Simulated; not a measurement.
# WO3 (Pmmn): single point with PBE

Aim: the single point of WO3 with PBE.

Everything below comes from runs of the program. Logs are shortened: lines on timing, memory, paths and dates and some standing lists are left out, and cuts for length are marked.

## (1) The cell of the first run

The structure is orthorhombic, space group Pmmn (No. 59). Conventional cell: a = 5.303 Å, b = 5.356 Å, c = 3.935 Å, α = 90.00°, β = 90.00°, γ = 90.00°. Around W (site symmetry mm2) lie 5 O at 1.73 to 1.90 Å. O (site symmetry mm2) is surrounded by 1 W at 1.73 Å. Around O (site symmetry -1) lie 2 W at 1.90 Å.

## (2) Single point, PBE (strained by +1 %)

input.yaml reads:

```yaml
crystal:
  lattice:
    - [5.356131, 0.0, 0.0]
    - [0.0, 5.3031, 0.0]
    - [0.0, 0.0, 3.9348]
  atoms:
    - { symbol: W, position: [0.0, 0.5, 0.0664] }
    - { symbol: W, position: [0.5, 0.0, 0.9336] }
    - { symbol: O, position: [0.0, 0.5, 0.506] }
    - { symbol: O, position: [0.5, 0.0, 0.494] }
    - { symbol: O, position: [0.25, 0.25, 0.0] }
    - { symbol: O, position: [0.75, 0.25, 0.0] }
    - { symbol: O, position: [0.75, 0.75, 0.0] }
    - { symbol: O, position: [0.25, 0.75, 0.0] }
hamiltonian:
  xc: pbe
  pseudopotentials: { kind: paw }
kpoints:
  mp_grid: { grid: [4, 4, 5] }
scf:
  occupations: { method: fermi_dirac, width: 0.05 }
output:
  forces: true
  stress: true
  eigenvalues: true
```

Potentials or basis: built-in PAW.

On the command line:

```sh
dft run input.yaml --threads 4 --pin off --max-ram 11264MiB --backend cpu --events-out ev --progress --plain --runs-dir out
```

The log of the run:

```text
Warning: RAYON_NUM_THREADS=4 ignored (pool sized by the plan → 4); use --threads N
Engine: dft, aarch64-unknown-linux-gnu
Pseudopotentials: kind: paw
Pseudopotential: W, paw, valence charge 14, recommended cutoff 420 eV (normal), W.paw
Pseudopotential: O, paw, valence charge 6, recommended cutoff 420 eV (normal), O.paw
Functional definition: PBE
  parameter kappa = 0.804
  parameter beta = 0.06672455060314922
  exchange = pbe_x(kappa = kappa, mu = beta*pi^2/3)
  correlation = pbe_c(beta = beta)
Crystal: 8 atoms, lattice volume = 111.764 Å³
Basis set: ecut = 420 eV, 2149 PW (Γ), exchange–correlation on 72×72×54 points (8 copies of the dense FFT grid, shifted against one another)
Bands: 40, of which v1, the nominal top of the filled ones, is band 32 counted from 1 (31 counted from 0)
Symmetry: 8 space group operations
Space group: Pmmn (ITA 59), of the structure as read, at distance tolerance 4.8e-5 Å
k-points: 27 of 80
Non-local potential: W, projectors of the file, l = 0: 3, l = 1: 2, l = 2: 2, l = 3: 1
Non-local potential: O, projectors of the file, l = 0: 2, l = 1: 2, l = 2: 1
PAW form: soft (Blöchl's): semilocal exchange-correlation on the pseudo side does not see the compensation charge
PAW one-centre angular grid: W, 590 points (default); XC on 64 Gauss nodes
PAW one-centre angular grid: O, 110 points (default); XC on 64 Gauss nodes
Initial density: superposition of atomic densities (neutral atoms: chi_scale 0, normalization atom), corrected by the library's trained network
Initial wavefunctions: pseudopotential atomic-orbital guess
Functional: x = pbe(κ = 0.804, μ = 0.2195149727645171), c = pbe(β = 0.06672455060314922)
SCF iter   1: F=—  HF=-24176.708683 eV  |F-HF|=—  |Δ(HF+E_count)|=         —  Δρ=2.88e-3  dr2=5.35e-3  ethr=1.77e-3  ⟨swp⟩=5.9  Hψ=4346  notcnv=0  defer=3
preconditioner: auto → Resta (q_TF=auto, 2.486 Å⁻¹)  ε∞=5.5  [insulator: Δε(μ)=0.629 eV  Ē_g=11.475 eV  σ=0.050 eV  W_gap=1.00  n_scr=30 (ndim 8)  ℏωp=24.3 eV  f_vac=0.201  D(μ)=0.01/eV (n_scr^D=0)  ε∞_Penn≈5.5]
SCF iter   2: F=—  HF=-24176.708762 eV  |F-HF|=—  |Δ(HF+E_count)|=   7.90e-5  Δρ=1.62e-3  dr2=1.40e-3  ethr=8.36e-6  ⟨swp⟩=2.0  Hψ=2095  notcnv=0  defer=12
SCF iter   3: F=—  HF=-24176.709012 eV  |F-HF|=—  |Δ(HF+E_count)|=   2.50e-4  Δρ=7.07e-4  dr2=4.78e-4  ethr=2.18e-6  ⟨swp⟩=2.4  Hψ=1799  notcnv=0  defer=1
automatic band count: iteration 3 solves 39 bands in place of 40: the levels show a gap, and the empty bands left out lie too high to hold charge; the band table lists the bands solved (type scf.n_extra_bands for more)
SCF iter   4: F=—  HF=-24176.709052 eV  |F-HF|=—  |Δ(HF+E_count)|=   4.02e-5  Δρ=1.29e-4  dr2=1.80e-5  ethr=7.47e-7  ⟨swp⟩=2.5  Hψ=1777  notcnv=0  defer=1
SCF iter   5: F=—  HF=-24176.708290 eV  |F-HF|=—  |Δ(HF+E_count)|=   7.62e-4  Δρ=6.91e-5  dr2=5.92e-6  ethr=2.81e-8  ⟨swp⟩=2.0  Hψ=1736  notcnv=0  defer=1
SCF iter   6: F=—  HF=-24176.708291 eV  |F-HF|=—  |Δ(HF+E_count)|=   6.77e-7  Δρ=4.87e-5  dr2=2.06e-6  ethr=9.25e-9  ⟨swp⟩=2.0  Hψ=1670  notcnv=0  defer=1
SCF iter   7: F=—  HF=-24176.708291 eV  |F-HF|=—  |Δ(HF+E_count)|=   1.75e-7  Δρ=9.89e-6  dr2=1.56e-7  ethr=3.22e-9  ⟨swp⟩=2.0  Hψ=1534  notcnv=0  defer=1
SCF iter   8: F=-24176.708291 eV  HF=-24176.708291 eV  |F-HF|=5.02e-9  |Δ(HF+E_count)|=   9.82e-8  Δρ=2.20e-6  dr2=8.49e-9  ethr=1.56e-10  ⟨swp⟩=7.0  Hψ=3826  notcnv=0
SCF 1 converged in 8 iterations: F = -24176.708291 eV  dr2 = 8.49e-9
SCF converged after 8 iterations
Free energy (F): -24176.708291 eV
Harris-Foulkes:  -24176.708291 eV  (|F-HF|=5.02e-9)
Internal energy: -24176.708125 eV  (E = F + TS)
E sigma→0 (E₀):  -24176.708208 eV
Entropy (-TS):   -0.000166 eV (-0.021 meV/atom)
Fermi energy:    6.394175 eV
--- Per-component energies (eV) ---
  E_band       = -707.867852
  E_kinetic    = 1942.221702
  E_local      = -5483.680933  (includes V_loc(G=0)·N_el)
  E_nonlocal   = 283.651595
  E_hartree    = 2022.917283
  E_xc         = -970.783547
  E_vxc        = -1034.203758  (∫ρ·V_xc dr)
  E_paw        = -18071.818800  (= ΣΔE_a)
  E_vpaw       = -461.702709  (= ΣTr[D̂ρ^β])
  E_aug_tail   = 0.014765  (compensation charges beyond the density's cutoff)
  E_ewald      = -3899.230190
  E_smearing   = -0.000166  (= −TS)
  E_closure    = -0.000000  (closes the sum)
  Σ components = -24176.708291   (vs F -24176.708291, Δ=0.00e0)
--- Forces (eV/Å), atoms counted from 1 ---
  atom   1  W      0.00000000     0.00000000    -0.87264204
  atom   2  W     -0.00000000    -0.00000000     0.87264204
  atom   3  O      0.00000000     0.00000000     1.01556586
  atom   4  O     -0.00000000    -0.00000000    -1.01556586
  atom   5  O      0.00000000     0.00000000     0.00000000
  atom   6  O      0.00000000    -0.00000000     0.00000000
  atom   7  O      0.00000000    -0.00000000     0.00000000
  atom   8  O      0.00000000    -0.00000000     0.00000000
  max |Σ_I F_I| component: 2.22e-16 eV/Å
--- Stress (GPa, compression-positive) ---
        2.315248      -0.000000       0.000000
       -0.000000       3.762618       0.000000
        0.000000       0.000000       9.424518
  P = ⅓ Tr σ = 5.1675 GPa (51.675 kbar)
--- Band table (eV; the first three rows and the last of 27) ---
  k-point 0: bands = ["-68.6606", "-68.6601", "-33.0621", "-33.0580", "-32.9504", "-32.9503", "-32.8814", "-32.8799", "-12.4299", "-11.7982", "-11.5781", "-11.5612", "-10.4301", "-10.4025", "-1.0304", "-0.7494", "0.5188", "1.9994", "2.0390", "2.8174", "3.0694", "3.0880", "3.1639", "3.1660", "3.4193", "4.4148", "4.4252", "4.4964", "4.8723", "4.8998", "4.9946", "6.0736", "6.7024", "7.6890", "7.6959", "10.9923", "11.0157", "11.0287", "11.4402"]
  k-point 1: bands = ["-68.6605", "-68.6601", "-33.0786", "-33.0742", "-32.9495", "-32.9494", "-32.8807", "-32.8792", "-12.2931", "-11.5726", "-11.4656", "-11.3599", "-10.4238", "-10.3962", "-1.0297", "-0.7512", "0.5472", "1.2656", "1.2973", "1.4696", "1.9408", "2.8794", "2.8822", "3.3183", "3.3433", "4.1345", "4.7923", "4.8288", "4.8435", "4.9169", "5.0054", "6.0762", "6.7081", "8.5383", "8.5436", "11.1605", "11.1925", "11.4379", "11.5225"]
  k-point 2: bands = ["-68.6604", "-68.6600", "-33.1051", "-33.1002", "-32.9480", "-32.9479", "-32.8795", "-32.8780", "-12.1547", "-11.5637", "-10.8882", "-10.8310", "-10.4134", "-10.3859", "-1.0285", "-0.7943", "-0.3142", "-0.0880", "0.5898", "0.5940", "0.6200", "2.4672", "2.4736", "3.2856", "3.3217", "3.8392", "4.6668", "4.8944", "4.9840", "5.5913", "5.5985", "6.0803", "6.7164", "9.7746", "9.7773", "11.4337", "11.5211", "11.5898", "11.6143"]
  k-point 26: bands = ["-68.6602", "-68.6602", "-33.1026", "-33.1026", "-32.9521", "-32.9521", "-32.8749", "-32.8749", "-11.8382", "-11.8382", "-10.8554", "-10.8554", "-10.4389", "-10.4389", "-0.9211", "-0.9211", "-0.2152", "-0.2152", "0.5457", "0.5457", "2.5161", "2.5161", "2.5464", "2.5464", "3.6876", "3.6876", "4.0903", "4.0903", "4.2925", "4.2925", "5.5698", "5.5698", "9.8123", "9.8123", "10.1074", "10.1074", "11.5872", "11.5872", "12.7855"]
```

It took 2.5 s on 4 threads of Arm Neoverse V1, shared host; peak memory 0.45 GiB.

What came out:

```yaml
Free_energy: -24176.7083 eV
Pressure: 5.2 GPa
Largest_force: 1.016 eV/Å
Band_gap_on_the_k_mesh: 0.62 eV, indirect (least direct gap 0.63 eV)
```

Forces in eV/Å, atoms in the order of the input:
```
W    0.000  0.000 -0.873
W    0.000  0.000  0.873
O    0.000  0.000  1.016
O    0.000  0.000 -1.016
O    0.000  0.000  0.000
O    0.000  0.000  0.000
O    0.000  0.000  0.000
O    0.000  0.000  0.000
```

Stress tensor (GPa, compression positive):
```
2.32 0.00 0.00
0.00 3.76 0.00
0.00 0.00 9.42
```

Caveat: odd divisions of the mesh miss points on the zone boundary, where band edges often lie, so the gap on the mesh can be too wide; the pressure holds a Pulay correction of +0.6 GPa for the finite cutoff; spin-orbit coupling is left out, which moves the levels of the heavy elements; the cell was measured hot, at 1200 K; forces of over 1 eV/Å show positions far from the minimum, so gaps and moduli don't describe the material at rest. A k mesh can miss the band edges.
